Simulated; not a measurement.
## Equilibrium volume of Zn by functional

```
CELL_PARAMETERS angstrom
2.66480 0.00000 0.00000
-1.33240 2.30778 0.00000
0.00000 0.00000 4.94670
ATOMIC_POSITIONS crystal
Zn 0.33333 0.66667 0.25000
Zn 0.66667 0.33333 0.75000
```

The cell is COD entry 9008522, as deposited and not checked against the literature; nothing was relaxed.

All-electron LAPW, scalar-relativistic.

Numerical set-up: a Γ-centred 16×16×8 k mesh, Fermi–Dirac smearing of 0.03 eV, basis error target 0.25 meV/atom, no spin polarisation.

With PBE, a Birch–Murnaghan fit over five volumes gives V0 = 15.12 Å³/atom, B0 = 75.2 GPa and B0′ = 5.70. At the listed cell (15.21 Å³/atom) the functionals give these pressures:

```tsv
functional	P (GPa)
PBE	-0.46
LDA	-8.99
PBEsol	-5.49
r²SCAN	-4.53
```

Task: Taking the stiffness at this cell, B = B0 + B0′P = 72.5 GPa, to hold for all functionals, estimate each one's zero-pressure volume for this shape.

Result: Murnaghan's form from the cell, V0 = V (1 − B0′P/B)^(−1/B0′), gives PBEsol 14.28, r²SCAN 14.42 Å³/atom, against 15.12 for PBE; in length, PBEsol -1.9 %, r²SCAN -1.6 % from PBE. Each functional's own stiffness differs, by 20 to 30 % at times, and the shifts of volume are uncertain by as much. LDA lies too far from zero pressure for this estimate.

Task: A second PBEsol run at V/V(cell) = 1.04 gives -7.67 GPa. Use both PBEsol points to improve its estimate.

Result: The mean modulus over that step is −ΔP/Δln V = 56 GPa. A Murnaghan curve with the same B0′ through both points has B0 = 93 GPa and V0 = 14.16 Å³/atom, which replaces the first estimate of 14.28.

Cost: 9 timed runs behind this (inputs of 2 atoms) needed 24 to 37 s of wall time each (median 27 s), on one thread of AMD EPYC 7R13 (Zen 3), where recorded. Launch command: `dft run input.yaml --threads 1 --pin off --max-ram 2048MiB --backend cpu --events-out ev --progress --plain --runs-dir out`. Some hosts were shared, so the times are rough. The program was a development build.
